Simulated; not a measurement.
# Stress against strain in BP

```
CELL_PARAMETERS angstrom
0.00000 2.26900 2.26900
2.26900 0.00000 2.26900
2.26900 2.26900 0.00000
ATOMIC_POSITIONS crystal
B 0.00000 0.00000 0.00000
P 0.75000 0.75000 0.75000
```

Atoms are numbered in the order listed.

The cell is COD entry 9008835, as deposited and not checked against the literature; nothing was relaxed.

Method: DFT, PBE, all-electron LAPW, scalar-relativistic.

Sampling and basis: a Γ-centred 15×15×15 k mesh, Fermi–Dirac smearing of 0.05 eV, basis error target 1 meV/atom, no spin polarisation.

The strain is applied along the Cartesian axes of the cell as listed (the other components stay zero). Fractional coordinates are held (clamped ions).

σ is the change of stress from the unstrained cell, whose pressure is 1.09 GPa (positive in compression); in σ tension is positive, so slopes are stress–strain coefficients at that pressure.

Only quantities that a quadratic follows smoothly over the whole series are listed; rougher ones are left out.

| εxx = εyy | σzz (GPa) | σxx (GPa) |
| --- | --- | --- |
| -0.0300 | -5.37 | -14.29 |
| -0.0200 | -3.40 | -9.15 |
| 0.0000 | 0.00 | 0.00 |
| 0.0100 | 1.46 | 4.05 |
| 0.0200 | 2.77 | 7.77 |
| 0.0300 | 3.96 | 11.19 |

**Question.** Fit the series and read off the stiffness at zero strain.

**Answer.** Least-squares fits y = p0 + p1 x + p2 x² to the rows give σzz (GPa): p1 = 155, p2 = -780; σxx (GPa): p1 = 424, p2 = -1700. So 2 C12 = 155 GPa and C11 + C12 = 424 GPa.

**Question.** One run, at εxx = εyy = -0.0100, is withheld. Predict its row.

**Answer.** The fits give -1.63, -4.42; the run gave -1.61, -4.39.

Time and hardware: 7 timed runs behind this (inputs of 2 atoms) took 14 to 35 s of wall time each (median 24 s), on one thread of Intel Xeon Platinum 8375C (Ice Lake) or Intel Xeon Platinum 8488C (Sapphire Rapids), where recorded. Launch command of the longest: `dft run input.yaml --threads 1 --pin off --max-ram 3072MiB --backend cpu --events-out ev --progress --plain --runs-dir out`. Some hosts were shared, so the times are rough. The program was a development build.
